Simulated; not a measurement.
Z2 indices of ZrPbO₃ (computed with an electronic-structure code)

Space group Amm2 (No. 38), 5 atoms in the cell of the first input below: a = 4.108 Å, b = 4.181 Å, c = 4.181 Å, α = 88.89°, β = 90.00°, γ = 90.00°.

The structure is a measured one, not always of the ambient phase, with its volume kept and shape and atoms relaxed (pressure 1.0 GPa with this functional, without spin–orbit coupling). Functional: PBEsol.

Input:

```yaml
crystal:
  lattice:
    - [4.1080532686, 0.0, 0.0]
    - [0.0, 2.9275088219, 2.9848510671]
    - [0.0, -2.9275088219, 2.9848510671]
  atoms:
    - { symbol: Zr, position: [0.5, 0.492507291, 0.492507291] }
    - { symbol: Pb, position: [0.0, 0.0483546529, 0.0483546529] }
    - { symbol: O, position: [0.5, 0.4383003314, 0.9714662212] }
    - { symbol: O, position: [0.5, 0.9714662212, 0.4383003314] }
    - { symbol: O, position: [0.0, 0.4423715034, 0.4423715034] }
basis:
  ecutwfc: 420
  ecutrho_ratio: 4
kpoints:
  mp_grid: { grid: [6, 4, 4] }
hamiltonian:
  xc: pbesol
scf:
  occupations: { method: gaussian, width: 0.05 }
output:
  forces: true
  stress: true
  eigenvalues: true
  populations: true
  topological_invariants: true
magnetization:
  noncollinear: true
  spin_orbit: true
```

```bash
dft run input.yaml --threads 8 --pin off --max-ram 15360MiB --backend cpu --events-out ev --progress --plain --runs-dir out
```

Time: 15 s on 8 threads of AMD EPYC 9R45 96-Core Processor (Zen 5), with other jobs on the host, peak memory 1.2 GiB.

Without spin–orbit coupling the gap on a 8×8×8 mesh is 2.58 eV. With it, in a separate run (self-consistent on 6×6×6, bands on 8×8×8), a gap of 2.34 eV parts the filled from the empty bands (a gap on a mesh is an upper bound, as the edges may lie between its points). The indices are those of the lowest 44 bands, and their direct separation from the next band is open. They come from Wilson loops on the time-reversal planes.

Problem. The cell is scaled in volume by 0.96 and 1.05 with the atoms carried along. Do the indices change?

Solution. No.

```csv
volume ratio,pressure with spin–orbit coupling (GPa),smallest direct separation sampled (eV),at k,separation,Z2
0.96,8.3,2.580,0.00 0.00 -0.50,open,(0;000)
1.00,0.8,2.572,0.00 0.00 -0.50,open,(0;000)
1.05,-6.5,2.551,0.00 0.00 -0.50,open,(0;000)
```

Caveats: Kohn–Sham gaps are too small; Z2 indices don't see topology that rests on crystal symmetry, and an even number of inversions cancels; atoms feel forces of up to 0.25 eV/Å at volume ratio 0.96; atoms feel forces of up to 0.43 eV/Å at volume ratio 1.05.

The compound is an ordinary insulator at all three volumes, with neither strong nor weak Z2 indices. Formally, Zr⁴⁺ has an empty d shell and Pb²⁺ keeps its 6s pair, so the filled states are mainly O 2p with some antibonding Pb 6s character, while the empty ones derive from Pb 6p and Zr 4d. Spin–orbit coupling lowers the gap from 2.58 to 2.34 eV, probably by splitting the Pb 6p states and pulling their lower branch down. That shift is far too small to invert the bands.

The smallest direct separation falls steadily on expansion, but only from 2.580 to 2.551 eV. This suggests that weaker cation–oxygen hybridisation is largely offset by other shifts of the band edges. At the unscaled volume the direct separation exceeds the overall gap, which points to an indirect gap. The trivial indices belong to this polar five-atom cell; the antiferroelectric ground state known for lead zirconate needs a larger cell and isn't tested here.
